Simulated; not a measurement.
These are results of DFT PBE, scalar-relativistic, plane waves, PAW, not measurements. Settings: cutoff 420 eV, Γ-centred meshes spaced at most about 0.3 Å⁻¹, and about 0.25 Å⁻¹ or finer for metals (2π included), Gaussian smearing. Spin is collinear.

All energies are static (0 K, no zero-point motion).

Two forms of ScCo2 were relaxed alike.

A. (parallel moments up to 1.2 μB, small opposite ones on other atoms) Space group R3m (No. 160), trigonal, a = 4.118 Å, c = 18.926 Å. Sc on its first site has 3 Co at 2.39 Å, 3 Co at 2.61 Å, 3 Co at 2.77 Å, 3 Co at 3.14 Å and 3 Sc at 3.63 Å; Sc on its second site has 2 Co at 2.49–2.51 Å, 6 Co at 2.72–2.82 Å and 3 Sc at 3.63 Å; Co on its first site is surrounded by 1 Co at 2.29 Å, 4 Sc at 2.39–2.51 Å and 6 Co at 2.66–2.72 Å; around Co on its second site lie 4 Sc at 2.49–2.61 Å and 7 Co at 2.51–2.72 Å; Co on its third site has 1 Co at 2.51 Å, 3 Co at 2.66 Å and 6 Sc at 2.72–2.77 Å; 1 more site not described.

B. (parallel moments up to 1.3 μB, with smaller opposite ones on Sc) Space group P4/mmm (No. 123), tetragonal, a = 3.504 Å, c = 4.378 Å. Sc is surrounded by 4 Co at 2.48 Å, 8 Co at 3.31 Å and 4 Sc at 3.50 Å; around Co on its first site lie 2 Co at 2.19 Å; Co on its second site has 2 Co at 2.19 Å and 4 Sc at 2.48 Å.

Task: Which is lower in energy, and by how much?

Result: A is lower, by 0.36 eV/atom. A has space group R3m (No. 160), 15.4 Å³/atom and no gap on its mesh; B has space group P4/mmm (No. 123), 17.9 Å³/atom and no gap. Counting all near atoms (those within 1.25 times the shortest distance at each site; a plus sign parts nearer from farther groups; a slash parts the counts of unlike sites), A has Sc 8/9, Co 1+6/10/11 and B has Sc 4, Co 2/2+4. The denser one is the lower, and pressure would at first widen the difference. Even the lower one lies +0.18 eV/atom against the reference forms of the elements (uncorrected), so neither is stable at this level. Both come from invented guesses. The lowest form computed isn't among them: it has the cubic Laves (C15) type, space group Fd-3m (No. 227), 13.7 Å³/atom, is reached from a cell as deposited in COD and lies 0.54 eV/atom below the best shown.

The magnetic state reached may not be the lowest. Cells relaxed within their symmetry can be saddle points. Some candidate types were left out of the draw beforehand, so a known form may be missing.
